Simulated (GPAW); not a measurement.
ErSi2:

```
Er Si
1.0
     4.07007    0.00000    0.00000
    -2.03504    3.52478    0.00000
     0.00000    0.00000    3.86153
Er Si
1 2
Direct
  0.00000 0.00000 0.00000
  0.33333 0.66667 0.50000
  0.66667 0.33333 0.50000
```

The cell comes from a database or a generator and needn't be the stable form of this composition.

Base run:

* Program: GPAW 26.7.0
* Functional: LDA
* Potentials or basis: the program's PAW data sets (release 1.2.1) made for this functional
* Cutoff: 800 eV
* Basis: pw
* k mesh: 5 × 5 × 5
* Occupations: fermi-dirac, width 0.05 eV
* Spin: collinear spin, ferromagnetic start
* Starting moments: [3.0, 0.0, 0.0] μB

Its results: pressure -4.4 GPa; net moment 2.18 μB per cell; site moments Er +2.33; Si -0.02 μB.

**Question.** The run is repeated on the same cell with these changes: functional from LDA to r2SCAN; potentials or basis from the program's PAW data sets (release 1.2.1) made for this functional to GPAW PAW data sets (gpaw-data 1.2.1). What comes out?

**Answer.** Pressure 0.2 GPa; net moment 2.38 μB per cell; site moments Er +2.47; Si -0.01 μB.

Caveats: one-centre terms of the f shell are cut off; the magnetic or orbital state may not be the lowest; the PAW data sets were made with another functional, which shifts forces and pressure a little (some runs).

Not every run made on this cell is shown here.

Wall times with 3 atoms in the input: LDA band structure, 3.2 min on one thread of Arm Neoverse V2; r2SCAN band structure, 12 min on one thread of Arm Neoverse V1. The times give a sense of scale, and aren't a controlled comparison. The hosts were shared, so the times are rough.
